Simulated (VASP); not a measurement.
Runs of VASP 6.6.1 on AgBr. The structure is cubic, space group Fm-3m (No. 225). Conventional cell: a = 5.740 Å, b = 5.740 Å, c = 5.740 Å, α = 90.00°, β = 90.00°, γ = 90.00°. Ag (site symmetry m-3m) is surrounded by 6 Br at 2.87 Å. Br (site symmetry m-3m) has 6 Ag at 2.87 Å as nearest neighbours. 

```csv
task,level,potentials or basis,spin,cell,k mesh,smearing,ladder,gap on the mesh (eV),pressure (GPa)
single point,LDA,"VASP PAW LDA potentials, release 54 (Ag, Br)",off,as given,8 × 8 × 8,gaussian 0.02 eV,-,(b),(a)
single point,r2SCAN+D4,"VASP PAW PBE potentials, release 64 (Ag, Br)","SOC, no magnetisation",volume scaled by 1.04,6 × 6 × 6,fermi-dirac 0.02 eV,-,-,-1.5
single point,PBE,"VASP PAW PBE potentials, release 64 (Ag, Br)",off,"atoms moved at random, drawn with an rms of 0.05 Å",8 × 8 × 8,fermi-dirac 0.05 eV,-,0.67,2.3
band structure,PBEsol,"VASP PAW PBE potentials, release 64 (Ag, Br)",off,as given,8 × 8 × 8,gaussian 0.02 eV,free,0.50,-1.7
```

Alike in all rows: cutoff (eV) 520.

Task: Estimate the missing entries.

Result: (a) -4.1; (b) 0.41.

Caveats: the PAW data sets were made with another functional, which shifts forces and pressure a little (some runs).

A k mesh can miss the band edges, and rows without SOC leave out spin-orbit coupling on Ag, Br.

Wall time of the runs with 2 atoms in the input: LDA single point, 9.6 s; PBEsol band structure, 28 s; PBE single point, 83 s; r2SCAN+D4 single point with spin-orbit coupling, 5 min. They ran on one MPI rank of AMD EPYC 9R45 (Zen 5) or Intel Xeon Platinum 8488C (Sapphire Rapids). This isn't a like-for-like benchmark. The hosts were shared with other jobs, which can slow a run.
